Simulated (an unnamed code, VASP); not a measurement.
## CdHgTe2 in VASP and in the unnamed code

INCAR

```
PREC = Accurate ; ENCUT = 520
EDIFF = 1E-7 ; ISMEAR = 0
SIGMA = 0.1 ; LREAL = False
LASPH = True ; NELM = 100
ALGO = Fast ; ISIF = 2
LWAVE = False ; LCHARG = False
GGA = PS ; NBANDS = 26
```

File KPOINTS:

```
regular mesh
0
Gamma
  12 12 12
```

Contents of POSCAR:

```
CdHgTe2
1.0
    2.3473191856      1.3552253636      7.6523169226
   -2.3473191856      1.3552253636      7.6523169226
    0.0000000000     -2.7104507273      7.6523169225
Cd Hg Te
1 1 2
Direct
    0.9997156682      0.9997156682      0.9997156682
    0.4999959475      0.4999959475      0.4999959475
    0.1247752137      0.1247752137      0.1247752137
    0.6255131706      0.6255131706      0.6255131706
```

Input for the unnamed code:

```yaml
crystal:
  lattice:
    - [2.3473191856, 1.3552253636, 7.6523169226]
    - [-2.3473191856, 1.3552253636, 7.6523169226]
    - [0.0, -2.7104507273, 7.6523169225]
  atoms:
    - { symbol: Cd, position: [0.9997156682, 0.9997156682, 0.9997156682] }
    - { symbol: Hg, position: [0.4999959475, 0.4999959475, 0.4999959475] }
    - { symbol: Te, position: [0.1247752137, 0.1247752137, 0.1247752137] }
    - { symbol: Te, position: [0.6255131706, 0.6255131706, 0.6255131706] }
basis:
  ecutwfc: 420
kpoints:
  mp_grid: { grid: [12, 12, 12] }
  band_path:
    path:
      - [[0.0, 0.0, 0.0], [-0.5, -0.5, -0.5], [-0.5, -0.18757627, -0.81242373]]
      - [[-0.18757627, 0.18757627, -0.5], [0.0, 0.0, -0.5], [0.0, 0.0, 0.0], [0.0, 0.34378814, -0.34378814]]
      - [[-0.34378814, 0.0, -0.65621186], [-0.5, 0.0, -0.5], [0.0, 0.0, 0.0]]
    npoints: 14
hamiltonian:
  xc: pbesol
scf:
  occupations: { method: gaussian, width: 0.1 }
  n_extra_bands: 10
output:
  forces: true
  stress: true
  eigenvalues: true
  populations: true
  dos: { projected: true, de: 0.02, nscf_kmesh: { grid: [18, 18, 18] } }
  bader: true
  write_density: true
  write_potential: true
  elf: true
  volumetric_format: npy
```

Alike in both runs: task single point; functional PBEsol; k mesh 12 × 12 × 12; occupations gaussian, width 0.1 eV; no spin polarisation.

|  | VASP | unnamed code |
| --- | --- | --- |
| version | VASP 6.6.1 | unnamed code |
| potentials or method | VASP PAW PBE potentials, release 64 (Cd, Hg, Te) | scalar-relativistic, plane waves, PAW |
| plane-wave cutoff (eV) | 520 | 420 |
| valence electrons in the cell | 36 | 72 |

The unnamed code gave:

```
gap on the k mesh at the Fermi level (eV) : none
pressure (GPa)                            : -2.2
rms of the force components (eV/Å)        : 0.010
```

Which values does VASP return?

gap on the k mesh at the Fermi level (eV): none; pressure (GPa): -2.1; rms of the force components (eV/Å): 0.011.

Atom by atom the forces differ by 0.001 eV/Å (rms over components). A gap of «none» marks a metal or a gap that the smearing closes. The two sets of potentials don't hold the same shells in valence.

Caveats: the PAW data sets were made with another functional, which shifts forces and pressure a little (VASP). The runs have no spin-orbit coupling, so splittings on Hg, Te are missing.

Run times:

|  | VASP | unnamed code |
| --- | --- | --- |
| wall time | not given | 6.4 min |
| run on | 1 core | 1 thread |
| processor | Intel Xeon Platinum 8559C (Emerald Rapids) | AMD EPYC 7R13 (Zen 3) |
| launch command | `mpirun -np 1 vasp_std > vasp.out` | `dft run input.yaml --threads 1 --pin off --max-ram 2560MiB --backend cpu --events-out ev --progress --plain --runs-dir out` |

Each run was timed once on a shared host, so it is rough. A run may also have computed things that aren't shown. The unnamed code was a development build. These times show the scale of the cost.
